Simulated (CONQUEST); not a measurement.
Au:

```
Au
1.0
     2.87792    0.00000    0.00000
     0.00000    2.87792    0.00000
     0.00000    0.00000    4.07000
Au
2
Direct
  0.00000 0.00000 0.00000
  0.50000 0.50000 0.50000
```

| Quantity | Value |
| --- | --- |
| Program | CONQUEST 1.3 |
| Task | single point |
| Functional | PBE |
| Potentials or basis | PseudoDojo NC PBE, DZP, grid cutoff 120 Ha |
| k mesh | 9 × 9 × 7 |
| Occupations | fermi-dirac, width 0.05 eV |
| Spin | no spin polarisation |

On this cell: pressure 11.5 GPa; largest force zero by symmetry; band gap on the k mesh none (metal or under the smearing width).

The same run follows on a disturbed copy (atoms of the box moved at random, drawn with an rms of 0.05 Å):

```xyz
2
Lattice="2.8779 0.0000 0.0000 0.0000 2.8779 0.0000 0.0000 0.0000 4.0700" Properties=species:S:1:pos:R:3 pbc="T T T"
Au    0.0091   -0.0021   -0.0196
Au    1.4291    1.3796    1.9875
```

Problem. What changes?

Solution. The energy (extrapolated to zero smearing) moves by +6.0 meV/atom; pressure 12.0 GPa; largest force 0.372 eV/Å; band gap on the k mesh none (metal or under the smearing width).

Forces in eV/Å, atoms in the order of the input:
```
Au  -0.078 -0.205 -0.280
Au   0.064  0.205  0.304
```

The forces don't sum to zero, so they hold noise of the program's grid.

Caveats: the basis of atomic orbitals isn't converged, which shifts pressures, moduli and gaps; the box holds several primitive cells, so bands are folded and the points are those of the box's own zone (some runs); the run breaks the cell's symmetry a little (some runs).

Of two timed runs behind this (PBE single point), the shorter took 43 s of wall time and the longer 1.7 min, on one thread of AMD EPYC 9R45 (Zen 5) or Intel Xeon Platinum 8259CL (Skylake/Cascade Lake). Launch command: `Conquest`. The hosts were shared, so the times are rough.
